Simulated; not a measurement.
Level of theory: DFT PBE, scalar-relativistic, plane waves, PAW. All cells share a 420 eV cutoff and Γ-centred k meshes spaced at most about 0.3 Å⁻¹ (about 0.25 or finer for metals, 2π included). Spin is collinear in cells that carry moments; the others ran without spin or lost their moments.

Temperature and zero-point effects are left out.

Two forms of CoSi were relaxed alike.

A. (no moments)

```xyz
2
Lattice="2.8385 0.0000 0.0000 0.0000 2.8385 0.0000 0.0000 0.0000 2.6635" Properties=species:S:1:pos:R:3 pbc="T T T"
Co    1.4193    1.4193    0.0000
Si    0.0000    0.0000    1.3317
```

B. (parallel moments up to 0.6 μB)

```xyz
2
Lattice="2.7854 0.0000 0.0000 0.0000 2.7854 0.0000 0.0000 0.0000 2.7854" Properties=species:S:1:pos:R:3 pbc="T T T"
Si    1.3927    1.3927    1.3927
Co    0.0000    0.0000    0.0000
```

Problem. Which magnetic state is lower, and by how much?

Solution. B is lower, by 9 meV/atom. The two are one arrangement of atoms in two magnetic states, so this is the energy between those states, with the strain that each brings. A has the tetragonally distorted caesium chloride type, space group P4/mmm (No. 123), 10.7 Å³/atom and no gap on its mesh; B has the caesium chloride type, space group Pm-3m (No. 221), 10.8 Å³/atom and no gap. In A, around Co lie 8 Si at 2.41 Å, 2 Co at 2.66 Å and 4 Co at 2.84 Å; around Si lie 8 Co at 2.41 Å, 2 Si at 2.66 Å and 4 Si at 2.84 Å. In B, around Si lie 8 Co at 2.41 Å and 6 Si at 2.79 Å; around Co lie 8 Si at 2.41 Å and 6 Co at 2.79 Å. Origin: A, invented; B, reached from a Materials Project cell. The lowest form computed isn't among them: it has the FeSi (B20) type, space group P2_13 (No. 198), 10.9 Å³/atom, is reached from a cell as deposited in COD and lies 206 meV/atom below the best shown.

For metals, differences of a few meV/atom aren't resolved. The magnetic state reached may not be the lowest.
